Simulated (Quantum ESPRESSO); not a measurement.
# MnCuO2 (Crednerite) (C2/m) in Quantum ESPRESSO: reference runs

How does MnCuO2 (Crednerite) come out in PBEsol? The cell is run as given.

The COD entry that gives the cell may itself be a prediction, so a difference from it is no test against experiment.

Everything below comes from runs of Quantum ESPRESSO 7.5. Logs are shortened: lines on timing, memory, paths and dates and some standing lists are left out, and cuts for length are marked.

## 1. Starting point

Symmetry: C2/m, No. 12, monoclinic system. Conventional cell: a = 5.530 Å, b = 2.884 Å, c = 5.898 Å, α = 90.00°, β = 104.60°, γ = 90.00°. Cu (site symmetry 2/m) is surrounded by 2 O at 2.04 Å. Mn (site symmetry 2/m) has 4 O at 1.79 Å as nearest neighbours. O (site symmetry m) has 2 Mn at 1.79 Å and 1 Cu at 2.04 Å as nearest neighbours.

## 2. Single point, PBEsol, collinear spin, ferromagnetic start

File pw.in:

```
&CONTROL
  calculation = 'scf'
  prefix = 'pwscf'
  outdir = './tmp'
  pseudo_dir = './pseudo'
  tprnfor = .true.
  tstress = .true.
  disk_io = 'low'
/
&SYSTEM
  ibrav = 0
  celldm(1) = 8
  nat = 4
  ntyp = 3
  ecutwfc = 56
  ecutrho = 448
  nbnd = 35
  occupations = 'smearing'
  smearing = 'fd'
  degauss = 0.00367493
  nspin = 2
  starting_magnetization(1) = 0.0316
  starting_magnetization(2) = 0.2667
  starting_magnetization(3) = 0
/
&ELECTRONS
  conv_thr = 8d-10
  electron_maxstep = 120
  mixing_beta = 0.3
/
ATOMIC_SPECIES
Cu    63.5460 cu_pbesol_v1.2.uspp.F.UPF
Mn    54.9380 mn_pbesol_v1.5.uspp.F.UPF
O     15.9990 o_pbesol_v1.2.uspp.F.UPF
CELL_PARAMETERS alat
  0.6531365918238  -0.3406231339638   0.0000000000000
  0.6531365918238   0.3406231339638   0.0000000000000
 -0.3511831774565   0.0000000000000   1.3482129827928
ATOMIC_POSITIONS crystal
Cu     0.5000000000    0.5000000000    0.5000000000
Mn     0.0000000000    0.0000000000    0.0000000000
O      0.5840000000    0.5840000000    0.8570000000
O      0.4160000000    0.4160000000    0.1430000000
K_POINTS automatic
10 10 5 0 0 0
```

File pp_density.in:

```
&INPUTPP
  prefix = 'pwscf'
  outdir = './tmp'
  filplot = 'density.dat'
  plot_num = 0
/
&PLOT
  nfile = 1
  filepp(1) = 'density.dat'
  iflag = 3
  output_format = 6
  fileout = 'density.cube'
/
```

File pp_potential.in:

```
&INPUTPP
  prefix = 'pwscf'
  outdir = './tmp'
  filplot = 'potential.dat'
  plot_num = 11
/
&PLOT
  nfile = 1
  filepp(1) = 'potential.dat'
  iflag = 3
  output_format = 6
  fileout = 'potential.cube'
/
```

File pp_spin.in:

```
&INPUTPP
  prefix = 'pwscf'
  outdir = './tmp'
  filplot = 'spin.dat'
  plot_num = 6
/
&PLOT
  nfile = 1
  filepp(1) = 'spin.dat'
  iflag = 3
  output_format = 6
  fileout = 'spin.cube'
/
```

Potentials or basis: GBRV 1.5 PBEsol.

Started as:

```sh
OMP_NUM_THREADS=1 mpirun -n 2 pw.x -nk 2 -in pw.in > pw.out
OMP_NUM_THREADS=1 mpirun -n 1 pp.x -in pp_density.in > pp_density.out
OMP_NUM_THREADS=1 mpirun -n 1 pp.x -in pp_potential.in > pp_potential.out
OMP_NUM_THREADS=1 mpirun -n 1 pp.x -in pp_spin.in > pp_spin.out
```

pw.out:

```text
This program is part of the open-source Quantum ESPRESSO suite
     for quantum simulation of materials; please cite
         "P. Giannozzi et al., J. Phys.:Condens. Matter 21 395502 (2009);
         "P. Giannozzi et al., J. Phys.:Condens. Matter 29 465901 (2017);
         "P. Giannozzi et al., J. Chem. Phys. 152 154105 (2020);
     in publications or presentations arising from this work. More details at

     Message from routine setup:
     using ibrav=0 with symmetry is DISCOURAGED, use correct ibrav instead

     K-points division:     npool     =       2
     Subspace diagonalization in iterative solution of the eigenvalue problem:
     a serial algorithm will be used

     G-vector sticks info
     --------------------
     sticks:   dense  smooth     PW     G-vecs:    dense   smooth      PW
     Sum        1013     497    161                49223    17321    3243

     Using Slab Decomposition

     bravais-lattice index     =            0
     lattice parameter (alat)  =       8.0000  a.u.
     unit-cell volume          =     307.1402 (a.u.)^3
     number of atoms/cell      =            4
     number of atomic types    =            3
     number of electrons       =        46.00
     number of Kohn-Sham states=           35
     kinetic-energy cutoff     =      56.0000  Ry
     charge density cutoff     =     448.0000  Ry
     scf convergence threshold =      8.0E-10
     mixing beta               =       0.3000
     number of iterations used =            8  plain     mixing
     Exchange-correlation= SLA  PW   PSX  PSC
                           (   1   4  10   8   0   0   0)

     celldm(1)=   8.000000  celldm(2)=   0.000000  celldm(3)=   0.000000
     celldm(4)=   0.000000  celldm(5)=   0.000000  celldm(6)=   0.000000

     crystal axes: (cart. coord. in units of alat)
               a(1) = (   0.653137  -0.340623   0.000000 )
               a(2) = (   0.653137   0.340623   0.000000 )
               a(3) = (  -0.351183   0.000000   1.348213 )

     reciprocal axes: (cart. coord. in units 2 pi/alat)
               b(1) = (  0.765537 -1.467898  0.199407 )
               b(2) = (  0.765537  1.467898  0.199407 )
               b(3) = ( -0.000000  0.000000  0.741723 )

     PseudoPot. # 1 for Cu read from file:
     cu_pbesol_v1.2.uspp.F.UPF
     Pseudo is Ultrasoft + core correction, Zval = 19.0
     Generated by new atomic code, or converted to UPF format
     Using radial grid of  867 points,  6 beta functions with:
                l(1) =   0
                l(2) =   0
                l(3) =   1
                l(4) =   1
                l(5) =   2
                l(6) =   2
     Q(r) pseudized with  8 coefficients,  rinner =    1.150   1.150   1.150
                                                       1.150   1.150

     PseudoPot. # 2 for Mn read from file:
     mn_pbesol_v1.5.uspp.F.UPF
     Pseudo is Ultrasoft + core correction, Zval = 15.0
     Generated by new atomic code, or converted to UPF format
     Using radial grid of  859 points,  6 beta functions with:
                l(1) =   0
                l(2) =   0
                l(3) =   1
                l(4) =   1
                l(5) =   2
                l(6) =   2
     Q(r) pseudized with  8 coefficients,  rinner =    0.950   0.950   0.950
                                                       0.950   0.950

     PseudoPot. # 3 for O  read from file:
     o_pbesol_v1.2.uspp.F.UPF
     Pseudo is Ultrasoft + core correction, Zval =  6.0
     Generated by new atomic code, or converted to UPF format
     Using radial grid of  737 points,  5 beta functions with:
                l(1) =   0
                l(2) =   0
                l(3) =   1
                l(4) =   1
                l(5) =   2
     Q(r) pseudized with  8 coefficients,  rinner =    0.900   0.900   0.900
                                                       0.900   0.900

     atomic species   valence    mass     pseudopotential
     Cu               19.00    63.54600     Cu( 1.00)
     Mn               15.00    54.93800     Mn( 1.00)
     O                 6.00    15.99900     O ( 1.00)

     Starting magnetic structure
     atomic species   magnetization
     Cu              0.032
     Mn              0.267
     O               0.000

      4 Sym. Ops., with inversion, found

   Cartesian axes

     site n.     atom                  positions (alat units)
         1        Cu     tau(   1) = (   0.4775450   0.0000000   0.6741065  )
         2        Mn     tau(   2) = (   0.0000000   0.0000000   0.0000000  )
         3        O      tau(   3) = (   0.4618996   0.0000000   1.1554185  )
         4        O      tau(   4) = (   0.4931905   0.0000000   0.1927945  )

     number of k points=   141  Fermi-Dirac smearing, width (Ry)=  0.0037

     Number of k-points >= 100: set verbosity='high' to print them.

     Dense  grid:    49223 G-vectors     FFT dimensions: (  40,  40,  75)

     Smooth grid:    17321 G-vectors     FFT dimensions: (  30,  30,  54)

     Check: negative core charge=   -0.000021
     Generating pointlists ...
     new r_m :   0.1986 (alat units)  1.5892 (a.u.) for type    1
     new r_m :   0.1744 (alat units)  1.3953 (a.u.) for type    2
     new r_m :   0.1744 (alat units)  1.3953 (a.u.) for type    3

     Initial potential from superposition of free atoms

     starting charge      44.4999, renormalised to      46.0000
     Starting wfcs are   34 randomized atomic wfcs +    1 random wfcs

     Self-consistent Calculation

     iteration #  1     ecut=    56.00 Ry     beta= 0.30
     Davidson diagonalization with overlap
     ethr =  1.00E-02,  avg # of iterations =  5.6

     total energy              =    -674.83389624 Ry
     estimated scf accuracy    <      11.62270858 Ry

     total magnetization       =     1.32 Bohr mag/cell
     absolute magnetization    =     1.48 Bohr mag/cell

     iteration #  2     ecut=    56.00 Ry     beta= 0.30
     Davidson diagonalization with overlap
     ethr =  1.00E-02,  avg # of iterations =  2.7

     total energy              =    -674.29472125 Ry
     estimated scf accuracy    <      83.42187032 Ry

     total magnetization       =     1.37 Bohr mag/cell
     absolute magnetization    =     1.50 Bohr mag/cell

     iteration #  3     ecut=    56.00 Ry     beta= 0.30
     Davidson diagonalization with overlap
     ethr =  1.00E-02,  avg # of iterations =  2.0

     total energy              =    -678.78250036 Ry
     estimated scf accuracy    <       2.64650860 Ry

     total magnetization       =     2.30 Bohr mag/cell
     absolute magnetization    =     2.40 Bohr mag/cell

     iteration #  4     ecut=    56.00 Ry     beta= 0.30
     Davidson diagonalization with overlap
     ethr =  5.75E-03,  avg # of iterations =  1.0

     total energy              =    -679.00437476 Ry
     estimated scf accuracy    <       0.52783011 Ry

     total magnetization       =     3.16 Bohr mag/cell
     absolute magnetization    =     3.23 Bohr mag/cell

     iteration #  5     ecut=    56.00 Ry     beta= 0.30
     Davidson diagonalization with overlap
     ethr =  1.15E-03,  avg # of iterations =  1.2

     total energy              =    -678.99204480 Ry
     estimated scf accuracy    <       0.20638109 Ry

     total magnetization       =     3.20 Bohr mag/cell
     absolute magnetization    =     3.25 Bohr mag/cell

     iteration #  6     ecut=    56.00 Ry     beta= 0.30
     Davidson diagonalization with overlap
     ethr =  4.49E-04,  avg # of iterations =  1.1

     total energy              =    -678.99731994 Ry
     estimated scf accuracy    <       0.04307239 Ry

     total magnetization       =     3.37 Bohr mag/cell
     absolute magnetization    =     3.41 Bohr mag/cell

     iteration #  7     ecut=    56.00 Ry     beta= 0.30
     Davidson diagonalization with overlap
     ethr =  9.36E-05,  avg # of iterations =  2.0

     total energy              =    -679.00345330 Ry
     estimated scf accuracy    <       0.01169888 Ry

     total magnetization       =     3.64 Bohr mag/cell
     absolute magnetization    =     3.66 Bohr mag/cell
[... 79 lines left out ...]
     total energy              =    -679.00479563 Ry
     estimated scf accuracy    <       0.00000018 Ry

     total magnetization       =     3.79 Bohr mag/cell
     absolute magnetization    =     3.82 Bohr mag/cell

     iteration # 15     ecut=    56.00 Ry     beta= 0.30
     Davidson diagonalization with overlap
     ethr =  3.94E-10,  avg # of iterations =  1.5

     negative rho (up, down):  0.000E+00 8.824E-05

     total energy              =    -679.00479571 Ry
     estimated scf accuracy    <       0.00000004 Ry

     total magnetization       =     3.79 Bohr mag/cell
     absolute magnetization    =     3.82 Bohr mag/cell

     iteration # 16     ecut=    56.00 Ry     beta= 0.30
     Davidson diagonalization with overlap
     ethr =  7.99E-11,  avg # of iterations =  1.6

     negative rho (up, down):  0.000E+00 8.825E-05

     total energy              =    -679.00479574 Ry
     estimated scf accuracy    <       0.00000001 Ry

     total magnetization       =     3.79 Bohr mag/cell
     absolute magnetization    =     3.82 Bohr mag/cell

     iteration # 17     ecut=    56.00 Ry     beta= 0.30
     Davidson diagonalization with overlap
     ethr =  2.64E-11,  avg # of iterations =  2.0

     negative rho (up, down):  0.000E+00 8.826E-05

     total energy              =    -679.00479576 Ry
     estimated scf accuracy    <          2.7E-09 Ry

     total magnetization       =     3.79 Bohr mag/cell
     absolute magnetization    =     3.82 Bohr mag/cell

     iteration # 18     ecut=    56.00 Ry     beta= 0.30
     Davidson diagonalization with overlap
     ethr =  5.92E-12,  avg # of iterations =  2.0

     negative rho (up, down):  0.000E+00 8.826E-05

     Magnetic moment per site  (integrated on atomic sphere of radius R)
     atom   1 (R=0.199)  charge= 16.6718  magn=  0.0290
     atom   2 (R=0.174)  charge= 11.4780  magn=  2.8453
     atom   3 (R=0.174)  charge=  5.0096  magn=  0.0802
     atom   4 (R=0.174)  charge=  5.0096  magn=  0.0802

     End of self-consistent calculation

     Number of k-points >= 100: set verbosity='high' to print the bands.

     the Fermi energy is    11.4395 ev

!    total energy              =    -679.00479577 Ry
     estimated scf accuracy    <          2.6E-10 Ry
     smearing contrib. (-TS)   =      -0.00071027 Ry
     internal energy E=F+TS    =    -679.00408550 Ry

     The total energy is F=E-TS. E is the sum of the following terms:
     one-electron contribution =    -465.84263829 Ry
     hartree contribution      =     254.65560877 Ry
     xc contribution           =     -79.26363071 Ry
     ewald contribution        =    -388.55342527 Ry

     total magnetization       =     3.79 Bohr mag/cell
     absolute magnetization    =     3.82 Bohr mag/cell

     convergence has been achieved in  18 iterations

     negative rho (up, down):  0.000E+00 8.826E-05

     Forces acting on atoms (cartesian axes, Ry/au):

     atom    1 type  1   force =     0.00000000    0.00000000    0.00000000
     atom    2 type  2   force =     0.00000000    0.00000000    0.00000000
     atom    3 type  3   force =     0.10631942   -0.00000000   -0.21016648
     atom    4 type  3   force =    -0.10631942    0.00000000    0.21016648

     Total force =     0.333088     Total SCF correction =     0.000018

     Computing stress (Cartesian axis) and pressure

     negative rho (up, down):  0.000E+00 8.826E-05
          total   stress  (Ry/bohr**3)                   (kbar)     P=      145.72
   0.00092865  -0.00000000  -0.00100823          136.61       -0.00     -148.32
   0.00000000   0.00170555   0.00000000            0.00      250.90        0.00
  -0.00100823  -0.00000000   0.00033763         -148.32       -0.00       49.67

=------------------------------------------------------------------------------=
   JOB DONE.
=------------------------------------------------------------------------------=
```

Run time: 4.7 min. Hardware: 2 MPI ranks of Arm Neoverse V2, shared host; peak memory 0.66 GiB.

What came out:

| Item | Value |
| --- | --- |
| Free energy | -9238.3309 eV |
| Pressure | 14.6 GPa |
| Largest force | 6.056 eV/Å |
| Band gap on the k mesh | none (metal or under the smearing width) |
| Net moment | 3.79 μB per cell |
| Absolute moment | 3.82 μB per cell |
| Site moments | Cu +0.03; Mn +2.85; O +0.08 μB |
| Valence electrons inside the program's atomic spheres | Cu 16.67; Mn 11.48; O 5.01 |

Forces on the atoms (eV/Å):
```
Cu   0.000  0.000  0.000
Mn   0.000  0.000  0.000
O    2.734  0.000 -5.404
O   -2.734  0.000  5.404
```

Stress tensor (GPa, compression positive):
```
 13.66   0.00 -14.83
  0.00  25.09   0.00
-14.83   0.00   4.97
```

Caveat: the cell's inner coordinates are idealised or old, which leaves forces on the atoms; semilocal functionals often make such compounds metallic where correlation or magnetic order opens a gap, which also shifts bond lengths; only a ferromagnetic start was run, and an antiferromagnetic order may lie lower in energy. With open d or f shells a metallic result of PBEsol can be an artefact of self-interaction; +U or a hybrid may open a gap.
